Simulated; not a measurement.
Run this with the program, Python API and show what comes out.

Input file `input.yaml`:
```yaml
crystal:
  lattice:
    - [2.557317, 1.476468, 4.557003]
    - [-2.557317, 1.476468, 4.557003]
    - [0.0, -2.952936, 4.557003]
  atoms:
    - { symbol: Li, position: [0.5, 0.5, 0.5] }
    - { symbol: Nb, position: [0.0, 0.0, 0.0] }
    - { symbol: F, position: [0.128142, 0.753249, 0.363547] }
    - { symbol: F, position: [0.363547, 0.128142, 0.753249] }
    - { symbol: F, position: [0.753249, 0.363547, 0.128142] }
    - { symbol: F, position: [0.871858, 0.246751, 0.636453] }
    - { symbol: F, position: [0.636453, 0.871858, 0.246751] }
    - { symbol: F, position: [0.246751, 0.636453, 0.871858] }
kpoints:
  mp_grid: { kspacing: 0.4 }
hamiltonian:
  xc: lda
  pseudopotentials: { kind: paw, source: jth }
scf:
  occupations: { method: fixed }
output:
  forces: true
  stress: true
  eigenvalues: true
```

The script, `run_convert.py`:
```python
# -*- coding: utf-8 -*-
"""Turn an input file for LiNbF6 into a chain of calls."""

import dft as az


def main():
    calculation = az.Calculation.from_yaml("input.yaml")
    print(calculation.to_python())


if __name__ == "__main__":
    main()
```

```console
$ python run_convert.py
(
    az.Lattice.of(((2.557317, 1.476468, 4.557003), (-2.557317, 1.476468, 4.557003), (0.0, -2.952936, 4.557003)))
    .atom("Li", (0.5, 0.5, 0.5))
    .atom("Nb", (0.0, 0.0, 0.0))
    .atom("F", (0.128142, 0.753249, 0.363547))
    .atom("F", (0.363547, 0.128142, 0.753249))
    .atom("F", (0.753249, 0.363547, 0.128142))
    .atom("F", (0.871858, 0.246751, 0.636453))
    .atom("F", (0.636453, 0.871858, 0.246751))
    .atom("F", (0.246751, 0.636453, 0.871858))
    .calculation()
    .kpoints(spacing=0.4)
    .functional("lda")
    .pseudopotentials(kind="paw", source="jth")
    .occupations(method="fixed")
    .forces()
    .stress()
    .band_table(publish=True)
)
```

The input is only written out: it wasn't run, and its settings aren't tested. The structure comes from a database and needn't be a stable phase.

(A comment or docstring line of the script was reworded after the run, the code is as it ran.)

The run behind this (8 atoms in its input) took 0.3 s (wall time) on one thread of Intel Xeon 6975P-C (Granite Rapids). The host was shared with other jobs. The program was a development build.
